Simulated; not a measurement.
# NbIr: computed properties

Method: DFT r2SCAN, scalar-relativistic, plane waves, PAW.

Cutoff 500 eV; k points 14×14×12 on the computed 2-atom cell (Γ-centred); Gaussian smearing, width 0.10 eV; no spin polarisation.

The structure is relaxed at this level of theory with its symmetry kept. Whether it is the stable form of this composition wasn't checked.

```
Nb Ir
1.0
     2.86133    0.00000    0.00000
     0.00000    2.86133    0.00000
     0.00000    0.00000    3.86952
Nb Ir
1 1
Direct
  0.50000 0.50000 0.50000
  0.00000 0.00000 0.00000
```

| Item | Value |
| --- | --- |
| Space group | P4/mmm (No. 123) |
| Volume per atom | 15.84 Å³ |
| Formation energy from the elements' standard states (uncorrected) | -0.585 eV/atom |
| Generalised Kohn–Sham band gap | none (metal) |
| Density of states at the Fermi level | 1.50 states/eV per cell |
| Löwdin character within 0.5 eV of the Fermi level | Nb 4d 59 %, Ir 5d 29 %, unprojected 6 % |
| Bulk modulus | 273 GPa |
| Its pressure derivative | 4.4 |
| Bader charges (e) | Nb (1 in the cell) 1.23, Ir (1 in the cell) -1.23 |

Spin-orbit coupling is left out, which matters for the bands of heavy elements.

Time and hardware: 8 of the runs behind this took 5.8 s to 1.8 min of wall time each (median 73 s), on 1 to 4 threads of Arm Neoverse V1 (where recorded). Among them: r2SCAN single point, 64 s on one thread; r2SCAN cell relaxation, 1.8 min on one thread. This isn't a like-for-like benchmark. Some hosts were shared with other jobs. The program was a development build.
